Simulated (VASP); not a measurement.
The system is DyN.

```xyz
2
Lattice="0.0000 2.4525 2.4525 2.4525 0.0000 2.4525 2.4525 2.4525 0.0000" Properties=species:S:1:pos:R:3 pbc="T T T"
Dy    0.0000    0.0000    0.0000
N     2.4525    2.4525    2.4525
```

- Program: VASP 6.6.1
- Task: single point
- Functional: PBEsol
- Potentials or basis: VASP PAW PBE potentials, release 64 (Dy, N)
- Cutoff: 520 eV
- k mesh: 9 × 9 × 9
- Occupations: fermi-dirac, width 0.05 eV
- Spin: collinear spin, ferromagnetic start
- Starting moments: [5.0, 0.0] μB

On this cell: pressure -9.5 GPa; largest force zero by symmetry; net moment 5.02 μB per cell; site moments Dy +4.86; N +0.07 μB; band gap on the k mesh none (metal or under the smearing width).

The same run follows on a disturbed copy (atoms moved at random, drawn with an rms of 0.05 Å):

```
Dy N
1.0
     0.00000    2.45250    2.45250
     2.45250    0.00000    2.45250
     2.45250    2.45250    0.00000
Dy N
1 1
Direct
  0.00670 0.98792 0.01786
  0.49428 0.49823 0.49519
```

Task: What does the disturbed cell give?

Result: The energy (extrapolated to zero smearing) moves by -85.5 meV/atom; pressure -6.9 GPa; largest force 0.160 eV/Å; net moment 5.01 μB per cell; site moments Dy +4.85; N +0.04 μB; band gap on the k mesh none (metal or under the smearing width).

Forces on the atoms (eV/Å):
```
Dy  -0.047 -0.152 -0.008
N    0.047  0.152  0.008
```

Stress tensor (GPa, compression positive):
```
-7.22 -0.01  0.02
-0.01 -6.10  0.01
 0.02  0.01 -7.32
```

The energy falls, though the first cell shows no forces: that form is unstable against this distortion, unless noise or another electronic state is at work.

Caveats: the magnetic or orbital state may not be the lowest; the PAW data sets were made with another functional, which shifts forces and pressure a little; spin-orbit coupling is left out, which moves the levels of the heavy elements; without U or exact exchange the f levels are misplaced, which can close gaps and shift moments and volumes.

Of two timed runs behind this (PBEsol single point; inputs of 2 atoms), the shorter took 2.6 min of wall time and the longer 30 min, on one MPI rank of Intel Xeon 6975P-C (Granite Rapids). Launch command: `mpirun -np 1 vasp_std > vasp.out`. The hosts were shared with other jobs.
